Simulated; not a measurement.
**CrAgS2 (R3m): collinear moments**

Theory: DFT, LDA, PAW with the program's default frozen-core files, scalar-relativistic.

Command: `dft run input.yaml --threads 2 --pin off --max-ram 4096MiB --backend cpu --events-out ev --progress --plain --runs-dir out`

```yaml
crystal:
  lattice:
    - [1.7487, 1.0096124157, 6.827]
    - [-1.7487, 1.0096124157, 6.827]
    - [0.0, -2.0192248315, 6.827]
  atoms:
    - { symbol: Cr, position: [0.0, 0.0, 0.0], spin: 3.0 }
    - { symbol: Ag, position: [0.156, 0.156, 0.156] }
    - { symbol: S, position: [0.2713, 0.2713, 0.2713] }
    - { symbol: S, position: [0.7341, 0.7341, 0.7341] }
magnetization:
  spin_polarized: true
kpoints:
  mp_grid: { grid: [10, 10, 10] }
scf:
  occupations: { method: fermi_dirac, width: 0.08 }
  lower_state_search: "off"
hamiltonian:
  xc: lda
  pseudopotentials: { kind: paw }
output:
  forces: true
  stress: true
  eigenvalues: true
```

Output:

```
basis.fft_grid_basis auto: the FFT boxes are laid along the combinations [[1, 0, -1], [0, 1, -1], [0, 0, 1]] of the cell's own vectors, 3.497, 3.497 and 7.119 Å long. The dense box has 24×24×48 points. Along the cell's own vectors, as sized, it would have 48×48×48, 4.00 times as many. Of the 6 symmetry operations that the crystal satisfies within crystal.symmetry.tolerance (time reversal apart; of …
Engine: dft
Pseudopotentials: kind: paw
Pseudopotential: Cr, paw, valence charge 14, recommended cutoff 420 eV (normal), Cr.paw
Pseudopotential: Ag, paw, valence charge 19, recommended cutoff 420 eV (normal), Ag.paw
Pseudopotential: S, paw, valence charge 6, recommended cutoff 420 eV (normal), S.paw
Functional definition: SPW92
  exchange = slater_x
  correlation = pw_c
Crystal: 4 atoms, lattice volume = 72.319 Å³
Basis set: ecut = 420 eV, 1415 PW (Γ), FFT grids on a1−a3, a2−a3, a3
Bands: 29, of which v1, the nominal top of the filled ones, is band 23 counted from 1 (22 counted from 0)
Symmetry: 6 space group operations
Space group: R3m (ITA 160), of the structure as read, at distance tolerance 4.2e-5 Å
Magnetic group: BNS 160.65 (UNI 1295), of the structure as read, at distance tolerance 4.2e-5 Å
k-points: 116 of 1000 (time reversal used)
Non-local potential: Cr, projectors of the file, l = 0: 3, l = 1: 2, l = 2: 3, l = 3: 1
Non-local potential: Ag, projectors of the file, l = 0: 3, l = 1: 2, l = 2: 2, l = 3: 1
Non-local potential: S, projectors of the file, l = 0: 2, l = 1: 2, l = 2: 2
PAW form: soft (Blöchl's): semilocal exchange-correlation on the pseudo side does not see the compensation charge
PAW frozen core: Cr, regenerated for the run's functional, and the local potential with it (the file was generated under x = pbe(κ = 0.804, μ = 0.2195149727645171), c = pbe(β = 0.06672455060314922))
PAW frozen core: Ag, regenerated for the run's functional, and the local potential with it (the file was generated under x = pbe(κ = 0.804, μ = 0.2195149727645171), c = pbe(β = 0.06672455060314922))
PAW frozen core: S, regenerated for the run's functional, and the local potential with it (the file was generated under x = pbe(κ = 0.804, μ = 0.2195149727645171), c = pbe(β = 0.06672455060314922))
PAW one-centre angular grid: Cr, 590 points (default); XC on 64 Gauss nodes
PAW one-centre angular grid: Ag, 590 points (default); XC on 64 Gauss nodes
PAW one-centre angular grid: S, 110 points (default); XC on 64 Gauss nodes
Initial density: superposition of atomic densities (chi_scale 0.1, normalization cell, long waves kept (reshape's long-wave potential 0.20 eV rms))
Starting moments: Σ|m| = 3 μB on 1 of 4 sites
Initial wavefunctions: pseudopotential atomic-orbital guess
Functional: x = slater, c = lda
SCF iter   1: F=—  HF=-12523.430776 eV  |F-HF|=—  |Δ(HF+E_count)|=         —  Δρ=5.04e-2 (↑5.04e-2 ↓4.63e-2)  dr2=1.98e1  dr2_m=1.10e-1  M=2.795 μB ∫|m|=2.917 μB  β_m=0.30  ethr=3.10e-3  ⟨swp⟩=5.1  Hψ=26636  notcnv=0
preconditioner: auto → Kerker (q_TF=auto, 2.521 Å⁻¹)  [metal: Δε(μ)=0.011 eV  Ē_g=7.382 eV  σ=0.080 eV  W_gap=0.03  n_scr=22 (ndim 8)  ℏωp=23.5 eV  f_vac=0.000  D(μ)=2.11/eV (n_scr^D=16)]
[...]
SCF iter  11: F=—  HF=-12521.751647 eV  |F-HF|=—  |Δ(HF+E_count)|=   2.23e-6  Δρ=3.28e-5 (↑2.98e-5 ↓3.28e-5)  dr2=3.08e-6  dr2_m=2.79e-7  M=2.990 μB ∫|m|=3.204 μB  β_m=0.88  ethr=1.03e-7  ⟨swp⟩=2.2  Hψ=10036  notcnv=0  defer=72
SCF iter  12: F=—  HF=-12521.751647 eV  |F-HF|=—  |Δ(HF+E_count)|=   1.69e-8  Δρ=2.09e-5 (↑2.09e-5 ↓1.46e-5)  dr2=1.31e-6  dr2_m=1.49e-8  M=2.990 μB ∫|m|=3.204 μB  β_m=0.94  ethr=6.85e-9  ⟨swp⟩=2.2  Hψ=10658  notcnv=0  defer=72
SCF iter  13: F=-12521.751647 eV  HF=-12521.751647 eV  |F-HF|=6.70e-8  |Δ(HF+E_count)|=   1.28e-7  Δρ=4.54e-6 (↑4.54e-6 ↓2.89e-6)  dr2=8.53e-8  dr2_m=7.24e-10  M=2.990 μB ∫|m|=3.204 μB  ethr=2.22e-10  ⟨swp⟩=5.5  Hψ=25684  notcnv=0
SCF 1 converged in 13 iterations: F = -12521.751647 eV  dr2 = 8.53e-8
  greatest PAW one-centre occupation: 1.002 electrons in one spin orbital (limit 2), on the Ag atom at site 1 (counted from 0), in its partial waves of l = 0
[...]
Harris-Foulkes:  -12521.751647 eV  (|F-HF|=6.70e-8)
Internal energy: -12521.747451 eV  (E = F + TS)
E sigma→0 (E₀):  -12521.749549 eV
Entropy (-TS):   -0.004196 eV (-1.049 meV/atom)
Fermi energy:    10.298034 eV
--- Per-component energies (eV) ---
  E_band       = -588.343741
  E_kinetic    = 1083.096100
  E_local      = -5034.802340  (includes V_loc(G=0)·N_el)
  E_nonlocal   = 232.831490
  E_hartree    = 2191.802397
  E_xc         = -512.489322
  E_vxc        = -584.913463  (∫ρ·V_xc dr)
  E_paw        = -6051.944660  (= ΣΔE_a)
  E_vpaw       = -668.169632  (= ΣTr[D̂ρ^β])
  E_aug_tail   = 0.000617  (compensation charges beyond the density's cutoff)
  E_ewald      = -4431.638060
  E_core_change = 1.396327  (= ΣΔE_core)
  E_smearing   = -0.004196  (= −TS)
  E_closure    = 0.000000  (closes the sum)
  Σ components = -12521.751647   (vs F -12521.751647, Δ=0.00e0)
--- Forces (eV/Å), atoms counted from 1 ---
  atom   1  Cr     0.00000000    -0.00000000     0.07846658
  atom   2  Ag    -0.00000000     0.00000000    -0.43625705
  atom   3  S      0.00000000    -0.00000000     0.63602125
  atom   4  S     -0.00000000     0.00000000    -0.27807691
  max |Σ_I F_I| component: 1.54e-4 eV/Å
--- Stress (GPa, compression-positive) ---
       -6.485572       0.000000       0.000000
        0.000000      -6.485572       0.000000
       -0.000000       0.000000      -8.396027
  P = ⅓ Tr σ = -7.1224 GPa (-71.224 kbar)
--- Band table (eV; the first three rows and the last of 232) ---
  k-point 0 ↑: bands = ["-81.1834", "-61.9592", "-44.8179", "-44.7112", "-44.7112", "-33.6664", "-33.6267", "-33.6267", "-4.1385", "-2.7088", "3.5229", "5.2050", "5.8735", "5.8735", "6.1981", "6.1981", "6.5873", "6.5873", "8.5604", "8.7954", "8.7954", "8.9414", "9.7960", "9.7960", "11.8841", "12.1616", "12.1616", "15.4917", "17.5801"]
  k-point 1 ↑: bands = ["-81.1833", "-61.9590", "-44.8178", "-44.7123", "-44.7115", "-33.6660", "-33.6295", "-33.6274", "-4.0326", "-2.6727", "3.6461", "5.2423", "5.7985", "5.8769", "6.0503", "6.2068", "6.4322", "6.6423", "8.4287", "8.6094", "8.7472", "9.0410", "9.5532", "9.9250", "11.6498", "12.0567", "12.3986", "16.0198", "17.6241"]
  k-point 2 ↑: bands = ["-81.1832", "-61.9585", "-44.8175", "-44.7150", "-44.7122", "-33.6649", "-33.6367", "-33.6291", "-3.7333", "-2.5781", "3.9692", "5.2375", "5.4907", "5.7806", "5.8412", "6.2933", "6.2968", "6.7555", "7.5584", "8.3276", "8.7938", "9.2072", "9.5527", "10.0200", "11.0184", "11.8775", "13.1045", "16.2793", "17.2364"]
  k-point 115 ↓: bands = ["-81.1787", "-59.1551", "-44.8074", "-44.7087", "-44.7087", "-30.9708", "-30.8747", "-30.8747", "-3.8948", "-2.9258", "4.3063", "5.8446", "5.8446", "5.9294", "6.2228", "6.2228", "6.3921", "7.6268", "7.6268", "9.4619", "9.4619", "11.1318", "11.1318", "11.7467", "13.5337", "13.5337", "13.7815", "15.1960", "16.2897"]
```

Site moments (μB): Cr1 2.63, Ag2 0.01, S3 -0.05, S4 -0.01. Cell moment 2.99 μB.

The magnetic group in the log treats spin as a scalar label, without spin–orbit coupling.

The PAW files were made with PBE; the program remakes their cores once for the run's functional and then keeps them frozen. The runs typed with the search for lower states off end where their start leads. The magnetic state is the one that this cell and start allow. It needn't be the compound's measured order, which may need a larger cell or be absent.

It took 35 s on 2 threads of Arm Neoverse V1 (shared host), peak memory 0.59 GiB.
